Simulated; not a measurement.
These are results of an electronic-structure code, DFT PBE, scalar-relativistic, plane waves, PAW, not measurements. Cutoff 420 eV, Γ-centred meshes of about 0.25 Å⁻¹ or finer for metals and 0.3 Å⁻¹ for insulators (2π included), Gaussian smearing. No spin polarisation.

A is a structure of Cs₂S₃ on record, a cell as deposited in COD. B is the lowest cell that a search over 32 trial structures found without seeing A, relaxed at this level.

A.

```
Cs S
1.0
     3.85600   -5.46950    0.00000
     3.85600    5.46950    0.00000
     0.00000    0.00000    8.11100
Cs S
4 6
Direct
  0.60350 0.39650 0.03460
  0.39650 0.60350 0.53460
  0.06730 0.93270 0.31610
  0.93270 0.06730 0.81610
  0.28920 0.71080 0.00000
  0.71080 0.28920 0.50000
  0.55450 0.88490 0.14490
  0.44550 0.11510 0.64490
  0.11510 0.44550 0.14490
  0.88490 0.55450 0.64490
```

B.

```
Cs S
1.0
     3.91309   -5.61564    0.00000
     3.91309    5.61564    0.00000
     0.00000    0.00000    8.38831
Cs S
4 6
Direct
  0.57952 0.42048 0.34788
  0.42048 0.57952 0.84788
  0.10622 0.89377 0.61638
  0.89377 0.10622 0.11638
  0.05999 0.37625 0.50304
  0.94000 0.62375 0.00304
  0.62375 0.94000 0.50304
  0.37625 0.05999 0.00304
  0.19806 0.80194 0.13897
  0.80194 0.19806 0.63897
```

Problem. Did the search find A's structure, and how do the energies compare once A is relaxed?

Solution. A relaxes into the same structure; its volume changes by 7.8 % to 36.88 Å³/atom. The two are level, and the search found it.

Some candidate types were left out of the draw beforehand, so a known form may be missing.

Run times: 3 of the runs behind this (PBE cell relaxation; inputs of 10 atoms) took 1.9 to 2.7 min of wall time each, on one thread of Intel Xeon Platinum 8488C (Sapphire Rapids). Launch command: `dft run input.yaml --threads 1 --pin off --max-ram 2560MiB --backend cpu --events-out ev --progress --plain --runs-dir out`. The hosts were shared, so the times are rough. The program was a development build.
